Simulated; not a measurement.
## Charge transition levels of the Zn on the Ga site in GaN, term by term

Level of theory: DFT PBEsol, scalar-relativistic, plane waves, PAW. Settings: 420 eV cutoff, 2×2×2 k-mesh, shifted by half a step, Gaussian smearing of 0.01 eV, collinear spin in charge 0 alone.

Host crystal, relaxed:

```cif
data_structure
_symmetry_space_group_name_H-M 'P 1'
_symmetry_Int_Tables_number 1
_cell_length_a 3.1828
_cell_length_b 3.1828
_cell_length_c 5.1852
_cell_angle_alpha 90.000
_cell_angle_beta 90.000
_cell_angle_gamma 120.000
_cell_volume 45.49
loop_
_atom_site_label
_atom_site_type_symbol
_atom_site_fract_x
_atom_site_fract_y
_atom_site_fract_z
_atom_site_occupancy
Ga1 Ga 0.66667 0.33333 0.49918 1
Ga2 Ga 0.33333 0.66667 0.99918 1
N1 N 0.66667 0.33333 0.87582 1
N2 N 0.33333 0.66667 0.37582 1
```

The Zn on the Ga site was set at (0.667, 0.333, 0.499) of the host cell, in a supercell of 36 sites (409 Å³), relaxed at fixed cell in each charge q, from a start with the atoms near it displaced at random. The host's Kohn–Sham gap is 1.88 eV and its static dielectric constant 10.5 (mean). For each charge: the supercell's free energy over the neutral one with q electrons exchanged at the valence band top, F(q) − F(0) + qE_v; the image-charge term; and the term that aligns the potential far from the defect with the host's.

| q | F(q) − F(0) + qE_v (eV) | image charge (eV) | alignment (eV) |
| --- | --- | --- | --- |
| 0 | 0.000 | 0.000 | 0.000 |
| -1 | -0.060 | 0.264 | 0.045 |

Task: Add the terms and find the levels between neighbouring charges, ε(q/q′) = [A(q′) − A(q)]/(q − q′), with and without the two corrections.

Result: A(q): 0.000 eV for 0, 0.249 eV for -1.
| level | corrected (eV over E_v) | uncorrected (eV) |
| --- | --- | --- |
| (0/-1) | 0.25 | -0.06 |

As a check, a point charge in a simple cubic cell of this volume has q²αe²/(2εL) = 0.263 q² eV (e² = 14.40 eV Å, α = 2.837, L = 7.43 Å); the shape of the real cell and the anisotropy of ε can change it somewhat. The term grows as q², so it pushes donor levels down and acceptor levels up.

Task: Which of these charges is lowest with the Fermi level at the valence band top, at mid-gap and at the conduction band bottom?

Result: The line A(q) + qE_F that lies lowest gives the charge: 0 at E_F = 0.00 eV, -1 at E_F = 0.94 eV, -1 at E_F = 1.88 eV. In charge 0 the cell has partly filled levels, from a carrier spread over the host's bands, a defect level that the small cell broadens into a band, or a degenerate defect level, so the levels beside it are doubtful. Charges beyond those computed could lie lower near the band edges.

Task: The neutral defect forms at 2.46 eV with atoms taken from and returned to the elements. What are the formation energies at those three Fermi levels, and what share of sites would hold the defect at 1200 K with E_F at mid-gap, if the host still stood at that temperature?

Result: E_f = E_f(0) + A(q) + qE_F = 2.46, 1.77, 0.84 eV. In the dilute limit the share is exp(−E_f/k_BT) = exp(−1.773/0.1034) = 3.6×10⁻⁸, leaving out degeneracy and vibrational entropy. Both elements stand at their elemental potentials, a limit that the host or competing compounds often put out of reach. The small cell and the narrow Kohn–Sham gap leave errors of tenths of an eV or more, which change the share by orders of magnitude.

Cost: 3 runs of about 40 core-minutes in all, on AMD EPYC (Zen 3) (shared hosts).